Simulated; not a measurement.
**TiWC2: the effect of Hubbard term**

The system is TiWC2.

```xyz
4
Lattice="1.5344 0.8859 5.0555 -1.5344 0.8859 5.0555 0.0000 -1.7718 5.0555" Properties=species:S:1:pos:R:3 pbc="T T T"
W     0.0000    0.0000    0.0000
Ti    0.0000    0.0000    7.5833
C     0.0000    0.0000   11.3844
C     0.0000    0.0000    3.7821
```

The cell comes from a database or a generator and needn't be the stable form of this composition.

Alike in all runs:

* Program: an electronic-structure code
* Task: density of states
* Functional: PBEsol
* Potentials or basis: all-electron LAPW, scalar-relativistic
* Cutoff: 312 eV (chosen from the basis error)
* Basis error allowed: 0.002 eV/atom
* k mesh: 10 × 10 × 10
* Occupations: fermi-dirac, width 0.05 eV
* Spin: no spin polarisation

| Hubbard term | pressure (GPa) | largest force (eV/Å) |
| --- | --- | --- |
| none | -9.3 | 0.06 |
| Ti d U = 2 eV, W d U = 2 eV | -7.7 | 0.04 |
| Ti d U = 4 eV, W d U = 4 eV | -5.9 | 0.01 |
| Ti d U = 6 eV, W d U = 6 eV | ? | ? |
| Ti d U = 8 eV, W d U = 8 eV | -0.5 | 0.11 |

What does the run with Hubbard term Ti d U = 6 eV, W d U = 6 eV give?

Pressure -3.7 GPa; largest force 0.05 eV/Å.

Worked out: A parabola through the other rows of the pressure, of slope 1.33 GPa per eV there, gives -3.4 GPa, against the run's -3.7. A parabola through the other rows of the largest force, of slope 0.022 eV/Å per eV there, gives 0.05 eV/Å, against the run's 0.05.

Caveats: U is the effective U less J, on atomic orbitals that reach past the spheres (some runs); U without spin polarisation on a metal has little footing (some runs); the U is typed as a test and isn't derived for this compound (some runs).

Run times: 5 timed runs behind this (inputs of 4 atoms) took 41 to 58 s of wall time each (median 55 s), on 2 threads of Arm Neoverse V2. Launch command: `dft run input.yaml --threads 2 --pin off --max-ram 8192MiB --backend cpu --events-out ev --progress --plain --runs-dir out`. The hosts were shared with other jobs. The program was a development build.
